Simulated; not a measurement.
SiP2O7 under uniaxial strain: field gradients at the nuclei

Cell: an entry of the Crystallography Open Database (COD), ions relaxed with PBE at fixed cell.

```yaml
crystal:
  lattice:
    - [4.71580, 0.00000, 0.00000]
    - [-2.35790, 4.08400, 0.00000]
    - [0.00000, 0.00000, 11.91700]
  atoms:
    - { symbol: Si, position: [0.00000, 0.00000, 0.01040] }
    - { symbol: Si, position: [0.00000, 0.00000, 0.51040] }
    - { symbol: P, position: [0.66667, 0.33333, 0.39118] }
    - { symbol: P, position: [0.33333, 0.66667, 0.89118] }
    - { symbol: P, position: [0.66667, 0.33333, 0.12962] }
    - { symbol: P, position: [0.33333, 0.66667, 0.62962] }
    - { symbol: O, position: [0.94501, 0.27345, 0.09717] }
    - { symbol: O, position: [0.67155, 0.94501, 0.59717] }
    - { symbol: O, position: [0.72655, 0.67155, 0.09717] }
    - { symbol: O, position: [0.05499, 0.72655, 0.59717] }
    - { symbol: O, position: [0.32845, 0.05499, 0.09717] }
    - { symbol: O, position: [0.27345, 0.32845, 0.59717] }
    - { symbol: O, position: [0.66667, 0.33333, 0.26040] }
    - { symbol: O, position: [0.33333, 0.66667, 0.76040] }
    - { symbol: O, position: [0.94502, 0.27346, 0.42363] }
    - { symbol: O, position: [0.67155, 0.94502, 0.92363] }
    - { symbol: O, position: [0.72654, 0.67155, 0.42363] }
    - { symbol: O, position: [0.05498, 0.72654, 0.92363] }
    - { symbol: O, position: [0.32845, 0.05498, 0.42363] }
    - { symbol: O, position: [0.27346, 0.32845, 0.92363] }
```

Atoms are numbered from 1 in the order listed; like atoms form one site, named after its first atom.

Level of theory: DFT, PBE, plane waves and PAW, scalar-relativistic, 420 eV cutoff, Γ-centred 6×6×2 k-points, Fermi–Dirac smearing 0.02 eV.

The cell is stretched along z (the third Cartesian axis of the run's cell), x and y held, and the ions relax again each time.

| strain along z (%) | Si: V along z (10²¹ V/m²) | P: V along z (10²¹ V/m²) | O7: V along z (10²¹ V/m²) | O13: V along z (10²¹ V/m²) |
| --- | --- | --- | --- | --- |
| -3 | 0.50 | 3.96 | -4.97 | 15.22 |
| -2 | 0.41 | 4.02 | -4.66 | 15.44 |
| -1 | 0.32 | 4.07 | -4.35 | 15.68 |
| 0 | 0.23 | 4.11 | -4.05 | 15.91 |
| +1 | ? | ? | ? | ? |
| +2 | 0.05 | 4.21 | -3.43 | 16.41 |
| +3 | -0.03 | 4.27 | -3.12 | 16.69 |

(1) Estimate the row at +1 % from the others.

Results:

(1) Si: 0.14; P: 4.16; O7: -3.74; O13: 16.16. Worked for Si: a straight line through the other 6 rows has a slope of -0.088 × 10²¹ V/m² per per cent of strain and gives 0.14 at +1 %, against 0.14 from the run, so the response is nearly linear here. Worked for P: a straight line through the other 6 rows has a slope of 0.050 × 10²¹ V/m² per per cent of strain and gives 4.16 at +1 %, against 4.16 from the run, so the response is nearly linear here.

At this cell the PBE pressure is 5 GPa (principal stresses up to 8 GPa in size), so with PBE the cell would grow if it were relaxed. The database positions were far from equilibrium, so the relaxed structure may not be the compound's real one.

Cost: 7 timed runs behind this (inputs of 20 atoms) took 19 to 50 s of wall time each (median 31 s), on 4 threads of Intel Xeon Platinum 8259CL (Skylake/Cascade Lake). Launch command: `dft run input.yaml --threads 4 --pin off --max-ram 8192MiB --backend cpu --events-out ev --progress --plain --runs-dir out`. The hosts were shared, and the program was a development build.
